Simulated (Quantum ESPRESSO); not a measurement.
YS:

```
Y S
1.0
     0.00000    2.74365    2.74365
     2.74365    0.00000    2.74365
     2.74365    2.74365    0.00000
Y S
1 1
Direct
  0.50000 0.50000 0.50000
  0.00000 0.00000 0.00000
```

Base run:

- Program: Quantum ESPRESSO 7.5
- Functional: LDA
- Potentials or basis: GBRV 1.5 LDA
- Cutoff: 612 eV
- Density cutoff: 4898 eV
- k mesh: 8 × 8 × 8
- Occupations: fermi-dirac, width 0.05 eV
- Spin: no spin polarisation

Its results: band gap on the k mesh none (metal or under the smearing width); pressure -3.9 GPa.

**Question.** The run is repeated on the same cell with these changes: functional from LDA to PBEsol; potentials or basis from GBRV 1.5 LDA to GBRV 1.5 PBEsol. What comes out?

**Answer.** Band gap on the k mesh none (metal or under the smearing width); pressure -1.5 GPa.

Caveats: some levels on the path didn't converge (some runs).

Wall-clock times with 2 atoms in the input: PBEsol single point, 16 s; LDA band structure, 19 s. They ran on 2 MPI ranks of Arm Neoverse V2. The times give a sense of scale, and aren't a controlled comparison. The hosts were shared, so the times are rough.
